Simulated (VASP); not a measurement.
The system is RuPt3.

```
Ru Pt
1.0
     3.88185    0.00000    0.00000
     0.00000    3.88185    0.00000
     0.00000    0.00000    3.88185
Ru Pt
1 3
Direct
  0.00000 0.00000 0.00000
  0.00000 0.50000 0.50000
  0.50000 0.00000 0.50000
  0.50000 0.50000 0.00000
```

The cell isn't the ideal one: Ti -> Ru on all its sites, in the parent's cell.

| Quantity | Value |
| --- | --- |
| Program | VASP 6.6.1 |
| Task | relaxation of cell and atoms |
| Functional | PBE |
| Potentials or basis | VASP PAW PBE potentials, release 64 (Ru_pv, Pt) |
| Cutoff | 600 eV |
| k mesh | 6 × 6 × 6 |
| Occupations | gaussian, width 0.1 eV |
| Spin | no spin polarisation |

At the start: pressure 10.0 GPa; volume 14.62 Å³/atom.

Question: Where does the relaxation end?

Answer: Over 3 steps the energy falls by 15.3 meV/atom and the volume is 15.16 Å³/atom (+3.6 %); space group Pm-3m (No. 221, to 0.05 Å).

The path:
```csv
step,energy change (eV),largest force (eV/Å),pressure (GPa),volume (Å³)
1,0.0000,0.0000,9.97,58.49
2,0.3376,0.0000,-19.24,66.54
3,-0.0611,0.0000,-0.37,60.62
```

Final structure:
```cif
data_structure
_symmetry_space_group_name_H-M 'P 1'
_symmetry_Int_Tables_number 1
_cell_length_a 3.9284
_cell_length_b 3.9284
_cell_length_c 3.9284
_cell_angle_alpha 90.000
_cell_angle_beta 90.000
_cell_angle_gamma 90.000
_cell_volume 60.62
loop_
_atom_site_label
_atom_site_type_symbol
_atom_site_fract_x
_atom_site_fract_y
_atom_site_fract_z
_atom_site_occupancy
Ru1 Ru 0.00000 0.00000 0.00000 1
Pt1 Pt 0.00000 0.50000 0.50000 1
Pt2 Pt 0.50000 0.00000 0.50000 1
Pt3 Pt 0.50000 0.50000 0.00000 1
```

Time and hardware: the PBE cell relaxation behind this (4 atoms in its input) needed 31 s of wall time on one MPI rank of Intel Xeon 6975P-C (Granite Rapids). Command: `mpirun -np 1 vasp_std > vasp.out`. The host was shared with other jobs, which can slow a run.
